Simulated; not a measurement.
# GaAs (Pmm2): a series of runs

The runs below take GaAs through single point, equation of state, with r2SCAN.

Program: an electronic-structure code. These are calculated values, not measurements. Logs are shortened: lines on timing, memory, paths and dates and some standing lists are left out, and cuts for length are marked.

### 1 The crystal as given

The structure is orthorhombic, space group Pmm2 (No. 25). The conventional cell has a = 2.675 Å, b = 5.269 Å, c = 2.822 Å, α = 90.00°, β = 90.00°, γ = 90.00°. As (site symmetry mm2) has 4 As at 2.68 to 2.82 Å and 2 Ga at 2.82 Å as nearest neighbours. Ga (site symmetry mm2) is surrounded by 4 Ga at 2.68 to 2.82 Å and 2 As at 2.82 Å.

Measurements of this composition are mostly on another form, of space group No. 216.

### 2 Single point, r2SCAN, 18.70 Å³/atom (volume scaled by 0.94)

File input.yaml:

```yaml
crystal:
  lattice:
    - [2.6204545547, 0.0, 0.0]
    - [0.0, 5.161907449, 0.0]
    - [0.0, 0.0, 2.7644899574]
  atoms:
    - { symbol: As, position: [0.0, 0.0, 0.000613] }
    - { symbol: Ga, position: [0.0, 0.5, 0.649387] }
hamiltonian:
  xc: r2scan
  pseudopotentials: { kind: paw }
kpoints:
  mp_grid: { grid: [10, 5, 9] }
scf:
  occupations: { method: fermi_dirac, width: 0.05 }
output:
  forces: true
  stress: true
  eigenvalues: true
```

Potentials or basis: built-in PAW.

The run is started by

```sh
$ dft run input.yaml --threads 2 --pin off --max-ram 5632MiB --backend cpu --events-out ev --progress --plain --runs-dir out
```

The log of the run:

```text
Warning: RAYON_NUM_THREADS=2 ignored (pool sized by the plan → 2); use --threads N
Engine: dft, x86_64-unknown-linux-gnu
Pseudopotentials: kind: paw
Pseudopotential: As, paw, valence charge 15, recommended cutoff 500 eV (meta_gga), As.paw
Pseudopotential: Ga, paw, valence charge 13, recommended cutoff 500 eV (meta_gga), Ga.paw
Functional definition: r2SCAN
  parameter k0 = 0.174
  parameter k1 = 0.065
  parameter a1 = 4.9479
  exchange = r2scan_x(k0 = k0, k1 = k1, a1 = a1)
  correlation = r2scan_c
Crystal: 2 atoms, lattice volume = 37.394 Å³
Basis set: ecut = 500 eV, 949 PW (Γ), exchange–correlation on 80×160×96 points (64 copies of the dense FFT grid, shifted against one another)
Bands: 18, of which v1, the nominal top of the filled ones, is band 14 counted from 1 (13 counted from 0)
Symmetry: 4 space group operations
Space group: Pmm2 (ITA 25), of the structure as read, at distance tolerance 3.3e-5 Å
k-points: 90 of 450 (time reversal used)
Non-local potential: As, projectors of the file, l = 0: 2, l = 1: 2, l = 2: 3, l = 3: 1
Non-local potential: Ga, projectors of the file, l = 0: 2, l = 1: 2, l = 2: 3, l = 3: 1
PAW form: soft (Blöchl's): semilocal exchange-correlation on the pseudo side does not see the compensation charge
PAW frozen core: As, regenerated for the run's functional (the file was generated under x = pbe(κ = 0.804, μ = 0.2195149727645171), c = pbe(β = 0.06672455060314922))
PAW frozen core: Ga, regenerated for the run's functional (the file was generated under x = pbe(κ = 0.804, μ = 0.2195149727645171), c = pbe(β = 0.06672455060314922))
PAW one-centre angular grid: As, 590 points (default); XC on 160 Gauss nodes
PAW one-centre angular grid: Ga, 590 points (default); XC on 160 Gauss nodes
Initial density: superposition of atomic densities (neutral atoms: chi_scale 0, normalization atom), corrected by the library's trained network
Initial wavefunctions: pseudopotential atomic-orbital guess
Functional: x = r2scan, c = r2scan; τ floored in thin density (d = 2e-4 eV/Å³)
SCF iter   1: F=—  HF=-8654.513900 eV  |F-HF|=—  |Δ(HF+E_count)|=         —  Δρ=7.36e-3  dr2=9.38e-3  dr2_τ=1.61e-3  ethr=1.77e-3  ⟨swp⟩=5.2  Hψ=7248  notcnv=0
preconditioner: auto → Kerker (q_TF=auto, 2.600 Å⁻¹)  [metal: Δε(μ)=0.036 eV  Ē_g=16.214 eV  σ=0.050 eV  W_gap=0.18  n_scr=12 (ndim 8)  ℏωp=25.8 eV  f_vac=0.000  D(μ)=1.05/eV (n_scr^D=2)]
SCF iter   2: F=—  HF=-8654.538066 eV  |F-HF|=—  |Δ(HF+E_count)|=   2.42e-2  Δρ=2.63e-3  dr2=2.62e-3  dr2_τ=3.91e-5  ethr=3.35e-5  ⟨swp⟩=2.0  Hψ=3948  notcnv=0  defer=12
SCF iter   3: F=—  HF=-8654.538403 eV  |F-HF|=—  |Δ(HF+E_count)|=   3.36e-4  Δρ=2.05e-3  dr2=1.33e-3  dr2_τ=8.23e-6  ethr=9.37e-6  ⟨swp⟩=2.0  Hψ=2058  notcnv=0  defer=12
SCF iter   4: F=—  HF=-8654.538747 eV  |F-HF|=—  |Δ(HF+E_count)|=   3.44e-4  Δρ=7.71e-4  dr2=2.96e-4  dr2_τ=2.00e-6  ethr=4.75e-6  ⟨swp⟩=2.4  Hψ=2900  notcnv=0  defer=12
SCF iter   5: F=—  HF=-8654.538712 eV  |F-HF|=—  |Δ(HF+E_count)|=   3.50e-5  Δρ=2.52e-4  dr2=3.06e-5  dr2_τ=2.50e-7  ethr=1.06e-6  ⟨swp⟩=2.0  Hψ=2874  notcnv=0  defer=12
SCF iter   6: F=—  HF=-8654.538720 eV  |F-HF|=—  |Δ(HF+E_count)|=   8.20e-6  Δρ=1.01e-4  dr2=5.30e-6  dr2_τ=7.10e-8  ethr=1.09e-7  ⟨swp⟩=1.4  Hψ=1653  notcnv=0  defer=12
SCF iter   7: F=—  HF=-8654.538721 eV  |F-HF|=—  |Δ(HF+E_count)|=   1.29e-6  Δρ=2.12e-5  dr2=2.42e-7  dr2_τ=1.22e-9  ethr=1.89e-8  ⟨swp⟩=2.0  Hψ=1973  notcnv=0  defer=12
SCF iter   8: F=-8654.538721 eV  HF=-8654.538721 eV  |F-HF|=1.39e-9  |Δ(HF+E_count)|=   4.19e-8  Δρ=4.77e-6  dr2=1.28e-8  dr2_τ=7.20e-11  ethr=3.57e-10  ⟨swp⟩=5.4  Hψ=7056  notcnv=0
SCF 1 converged in 8 iterations: F = -8654.538721 eV  dr2 = 1.28e-8
SCF converged after 8 iterations
Free energy (F): -8654.538721 eV
Harris-Foulkes:  -8654.538721 eV  (|F-HF|=1.39e-9)
Internal energy: -8654.530310 eV  (E = F + TS)
E sigma→0 (E₀):  -8654.534516 eV
Entropy (-TS):   -0.008411 eV (-4.206 meV/atom)
Fermi energy:    11.015399 eV
--- Per-component energies (eV) ---
  E_band       = -258.701557
  E_kinetic    = 217.791767
  E_local      = -3305.484305  (includes V_loc(G=0)·N_el)
  E_nonlocal   = -245.734895
  E_hartree    = 1705.148995
  E_xc         = -137.078930
  E_vxc        = -144.882741  (∫ρ·V_xc dr)
  E_paw        = -3847.863453  (= ΣΔE_a)
  E_vpaw       = -198.477107  (= ΣTr[D̂ρ^β])
  E_aug_tail   = -0.000045  (compensation charges beyond the density's cutoff)
  E_vtau       = 7.788750  (kinetic-family band-sum trace: ∫τ·v_τ [+ j·A + Jᵃ·Aᵃ] dr)
  E_ewald      = -3039.198966
  E_core_change = -2.110478  (= ΣΔE_core)
  E_smearing   = -0.008411  (= −TS)
  E_closure    = 0.000000  (closes the sum)
  Σ components = -8654.538721   (vs F -8654.538721, Δ=0.00e0)
--- Forces (eV/Å), atoms counted from 1 ---
  atom   1  As     0.00000000     0.00000000    -0.11251444
  atom   2  Ga     0.00000000     0.00000000     0.11250568
  max |Σ_I F_I| component: 8.76e-6 eV/Å
--- Stress (GPa, compression-positive) ---
       -0.511105       0.000000       0.000000
        0.000000       3.035229       0.000000
        0.000000       0.000000       3.264285
  P = ⅓ Tr σ = 1.9295 GPa (19.295 kbar)
--- Band table (eV; the first three rows and the last of 90) ---
  k-point 0: bands = ["-25.8223", "-25.7024", "-25.6946", "-25.6713", "-25.6599", "-4.6888", "-4.6018", "-4.2564", "-4.1646", "-4.0980", "-3.7890", "2.8492", "4.8970", "15.3081", "17.2965", "18.8499", "19.5284", "21.7572"]
  k-point 1: bands = ["-25.8164", "-25.6982", "-25.6972", "-25.6745", "-25.6597", "-4.6686", "-4.5567", "-4.2815", "-4.1630", "-4.1119", "-3.5722", "3.0759", "5.1547", "12.9451", "17.4991", "18.5837", "18.9120", "22.1582"]
  k-point 2: bands = ["-25.8032", "-25.7038", "-25.6860", "-25.6827", "-25.6591", "-4.6314", "-4.4487", "-4.3436", "-4.1589", "-4.1469", "-2.9090", "3.7452", "5.9053", "9.5969", "15.5536", "17.1074", "18.0701", "22.6656"]
  k-point 89: bands = ["-25.7647", "-25.7025", "-25.6929", "-25.6592", "-25.6382", "-4.5198", "-4.4080", "-4.3959", "-4.2348", "-3.9507", "3.6457", "6.9422", "7.8480", "9.0758", "10.9710", "12.0706", "15.0484", "16.4643"]
```

Wall time 4.1 s (2 threads of Intel Xeon Platinum 8488C (Sapphire Rapids), shared host); peak memory 0.53 GiB.

What came out:

* Free energy: -8654.5387 eV
* Pressure: 1.9 GPa
* Largest force: 0.113 eV/Å
* Band gap on the k mesh: none (metal or under the smearing width)

Caveat: the PAW data sets come from PBE, with cores solved anew for the run's functional, which leaves a small shift of forces and pressure.

### 3 Single point, r2SCAN, 19.09 Å³/atom (volume scaled by 0.96)

Edit input.yaml of step 2 so:

```diff
@@ -2,5 +2,5 @@
   lattice:
-    - [2.6204545547, 0.0, 0.0]
-    - [0.0, 5.161907449, 0.0]
-    - [0.0, 0.0, 2.7644899574]
+    - [2.6389090681, 0.0, 0.0]
+    - [0.0, 5.1982601076, 0.0]
+    - [0.0, 0.0, 2.783958838]
   atoms:
```

Potentials or basis: built-in PAW.

The run is started by

```sh
$ dft run input.yaml --threads 2 --pin off --max-ram 5632MiB --backend cpu --events-out ev --progress --plain --runs-dir out
```

Wall time 4.2 s (2 threads of Intel Xeon Platinum 8488C (Sapphire Rapids), shared host); peak memory 0.54 GiB.

The run converged. Its results:

```yaml
Free_energy: -8654.5443 eV
Pressure: 0.3 GPa
Largest_force: 0.122 eV/Å
Band_gap_on_the_k_mesh: none (metal or under the smearing width)
```

Caveat: the PAW data sets come from PBE, with cores solved anew for the run's functional, which leaves a small shift of forces and pressure.

### 4 Single point, r2SCAN, 19.49 Å³/atom (volume scaled by 0.98)

Edit input.yaml of step 3 so:

```diff
@@ -2,5 +2,5 @@
   lattice:
-    - [2.6389090681, 0.0, 0.0]
-    - [0.0, 5.1982601076, 0.0]
-    - [0.0, 0.0, 2.783958838]
+    - [2.6571090161, 0.0, 0.0]
+    - [0.0, 5.2341113102, 0.0]
+    - [0.0, 0.0, 2.8031591608]
   atoms:
```

The run is started by

```sh
$ dft run input.yaml --threads 2 --pin off --max-ram 5632MiB --backend cpu --events-out ev --progress --plain --runs-dir out
```

It took 4.2 s on 2 threads of Intel Xeon Platinum 8488C (Sapphire Rapids), shared host; peak memory 0.53 GiB.

Results (log left out):

| Item | Value |
| --- | --- |
| Free energy | -8654.5425 eV |
| Pressure | -1.1 GPa |
| Largest force | 0.129 eV/Å |
| Band gap on the k mesh | none (metal or under the smearing width) |

Caveat: the PAW data sets come from PBE, with cores solved anew for the run's functional, which leaves a small shift of forces and pressure.

### 5 Single point, r2SCAN, 19.89 Å³/atom

Edit input.yaml of step 4 so:

```diff
@@ -2,5 +2,5 @@
   lattice:
-    - [2.6571090161, 0.0, 0.0]
-    - [0.0, 5.2341113102, 0.0]
-    - [0.0, 0.0, 2.8031591608]
+    - [2.675063, 0.0, 0.0]
+    - [0.0, 5.269478, 0.0]
+    - [0.0, 0.0, 2.8221]
   atoms:
```

The run is started by

```sh
$ dft run input.yaml --threads 2 --pin off --max-ram 5632MiB --backend cpu --events-out ev --progress --plain --runs-dir out
```

Wall time 4.3 s (2 threads of Intel Xeon Platinum 8488C (Sapphire Rapids), shared host); peak memory 0.54 GiB.

Results (log left out):

```
Free energy            : -8654.5340 eV
Pressure               : -2.3 GPa
Largest force          : 0.136 eV/Å
Band gap on the k mesh : none (metal or under the smearing width)
```

Caveat: the PAW data sets come from PBE, with cores solved anew for the run's functional, which leaves a small shift of forces and pressure.

### 6 Single point, r2SCAN, 20.29 Å³/atom (volume scaled by 1.02)

Edit input.yaml of step 5 so:

```diff
@@ -2,5 +2,5 @@
   lattice:
-    - [2.675063, 0.0, 0.0]
-    - [0.0, 5.269478, 0.0]
-    - [0.0, 0.0, 2.8221]
+    - [2.6927791653, 0.0, 0.0]
+    - [0.0, 5.3043762223, 0.0]
+    - [0.0, 0.0, 2.8407899486]
   atoms:
```

Potentials or basis: built-in PAW.

The run is started by

```sh
$ dft run input.yaml --threads 2 --pin off --max-ram 5632MiB --backend cpu --events-out ev --progress --plain --runs-dir out
```

It took 4.3 s on 2 threads of Intel Xeon Platinum 8488C (Sapphire Rapids), shared host; peak memory 0.54 GiB.

Results (log left out):

| Quantity | Value |
| --- | --- |
| Free energy | -8654.5196 eV |
| Pressure | -3.5 GPa |
| Largest force | 0.141 eV/Å |
| Band gap on the k mesh | none (metal or under the smearing width) |

Caveat: the PAW data sets come from PBE, with cores solved anew for the run's functional, which leaves a small shift of forces and pressure.

### 7 Single point, r2SCAN, 20.69 Å³/atom (volume scaled by 1.04)

Edit input.yaml of step 6 so:

```diff
@@ -2,5 +2,5 @@
   lattice:
-    - [2.6927791653, 0.0, 0.0]
-    - [0.0, 5.3043762223, 0.0]
-    - [0.0, 0.0, 2.8407899486]
+    - [2.7102652343, 0.0, 0.0]
+    - [0.0, 5.3388211889, 0.0]
+    - [0.0, 0.0, 2.8592371535]
   atoms:
```

The run is started by

```sh
$ dft run input.yaml --threads 2 --pin off --max-ram 5632MiB --backend cpu --events-out ev --progress --plain --runs-dir out
```

It took 4.4 s on 2 threads of Intel Xeon Platinum 8488C (Sapphire Rapids), shared host; peak memory 0.54 GiB.

The run converged. Its results:

```yaml
Free_energy: -8654.4999 eV
Pressure: -4.5 GPa
Largest_force: 0.146 eV/Å
Band_gap_on_the_k_mesh: none (metal or under the smearing width)
```

Caveat: the PAW data sets come from PBE, with cores solved anew for the run's functional, which leaves a small shift of forces and pressure.

### 8 Single point, r2SCAN, 21.08 Å³/atom (volume scaled by 1.06)

Edit input.yaml of step 7 so:

```diff
@@ -2,5 +2,5 @@
   lattice:
-    - [2.7102652343, 0.0, 0.0]
-    - [0.0, 5.3388211889, 0.0]
-    - [0.0, 0.0, 2.8592371535]
+    - [2.7275285356, 0.0, 0.0]
+    - [0.0, 5.3728273363, 0.0]
+    - [0.0, 0.0, 2.8774493462]
   atoms:
@@ -19 +19,5 @@
   eigenvalues: true
+  write_density: true
+  write_potential: true
+  elf: true
+  volumetric_format: npy
```

The run is started by

```sh
$ dft run input.yaml --threads 2 --pin off --max-ram 5632MiB --backend cpu --events-out ev --progress --plain --runs-dir out
```

It took 5.2 s on 2 threads of Intel Xeon Platinum 8488C (Sapphire Rapids), shared host; peak memory 0.55 GiB.

It converged, with:

| Item | Value |
| --- | --- |
| Free energy | -8654.4755 eV |
| Pressure | -5.4 GPa |
| Largest force | 0.150 eV/Å |
| Band gap on the k mesh | none (metal or under the smearing width) |

Caveat: the PAW data sets come from PBE, with cores solved anew for the run's functional, which leaves a small shift of forces and pressure.

### 9 Equation of state, r2SCAN

Potentials or basis: built-in PAW.

No new run: the results of the series are fitted here.

Results:

| Item | Value |
| --- | --- |
| Equilibrium volume | 19.19 Å³/atom |
| Bulk modulus at fixed shape and positions | 70 GPa |
| Pressure derivative of the bulk modulus | 4.5 |

Energy against volume, from the lowest point:
| volume (Å³/atom) | energy (meV/atom) |
| --- | --- |
| 18.697 | 2.80 |
| 19.095 | 0.00 |
| 19.493 | 0.92 |
| 19.890 | 5.15 |
| 20.288 | 12.35 |
| 20.686 | 22.19 |
| 21.084 | 34.40 |

Caveat: the cell was scaled at fixed shape and fractional positions, which overstates the stiffness of a crystal with free parameters, most of all of layers and chains; the PAW data sets were made with another functional, which shifts forces and pressure a little.
